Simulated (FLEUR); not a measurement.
# MnCo: equation of state with r2SCAN

The system is MnCo.

```
CELL_PARAMETERS angstrom
2.85360 0.00000 0.00000
0.00000 2.85360 0.00000
0.00000 0.00000 2.85360
ATOMIC_POSITIONS crystal
Co 0.50000 0.50000 0.50000
Mn 0.00000 0.00000 0.00000
```

The cell comes from a database or a generator and needn't be the stable form of this composition.

```json
{
  "Program": "FLEUR MaX-R8.1 (later development tree)",
  "Task": "equation of state",
  "Functional": "r2SCAN",
  "Potentials or basis": "all-electron",
  "Basis": "FLAPW",
  "Kmax": "4.67 1/bohr",
  "k mesh": "9 × 9 × 9",
  "Occupations": "fermi-dirac, width 0.05 eV",
  "Spin": "collinear spin, program default start",
  "Gmax": "14.5 1/bohr",
  "Muffin-tin radii": "Co 2.1, Mn 2.1 bohr",
  "lmax": "Co 9, Mn 9",
  "lnonsphr": "Co 9, Mn 9",
  "Local orbitals a species": "Co 5, Mn 5"
}
```

```json
{
 "Equilibrium volume": "11.47 Å³/atom",
 "Bulk modulus": "204 GPa"
}
```

Energy against volume, from the lowest point:
```tsv
volume (Å³/atom)	energy (meV/atom)
10.921	17.70
11.154	4.90
11.618	0.00
12.083	17.29
12.316	32.61
```

Caveat: the meta-GGA is that of a development version, with a GGA for the radial functions and cores and without core tails.
